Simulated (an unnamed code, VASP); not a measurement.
CsI in VASP and in the unnamed code

```
CELL_PARAMETERS angstrom
4.56670 0.00000 0.00000
0.00000 4.56670 0.00000
0.00000 0.00000 4.20136
ATOMIC_POSITIONS crystal
Cs 0.00000 0.00000 0.00000
I 0.50000 0.50000 0.50000
```

Change from the starting cell: strain +0.000 along x and y, -0.080 along z, atoms carried along.

Alike in both runs: task single point; functional LDA; k mesh 6 × 6 × 6; occupations gaussian, width 0.05 eV; no spin polarisation.

|  | VASP | unnamed code |
| --- | --- | --- |
| version | VASP 6.6.1 | unnamed code |
| potentials or method | VASP PAW LDA potentials, release 64 (Cs_sv, I) | scalar-relativistic, plane waves, PAW |
| plane-wave cutoff (eV) | 520 | 420 |
| valence electrons in the cell | 16 | 26 |

```tsv
	VASP	unnamed code	unnamed code less VASP
gap on the k mesh at the Fermi level (eV)	3.34	3.35	+0.008
least direct gap on the mesh (eV)	3.41	3.41	+0.005
pressure (GPa)	-0.4	-0.4	-0.07
largest component of the traceless stress (GPa)	1.10	1.10	0.000
```

The two sets of potentials don't hold the same shells in valence.

Caveats: spin-orbit coupling is left out, which moves the levels of the heavy elements. A k mesh can miss the band edges.

Run times:

- unnamed code: 8.8 s of wall time on 1 thread (processor not recorded), started by `dft run input.yaml --threads 1 --pin off --max-ram 1228MiB --backend cpu --events-out ev --progress --plain --runs-dir out`.

Each run was timed once on a shared host, so it is rough. A time includes anything else that the run computed. The unnamed code was a development build.
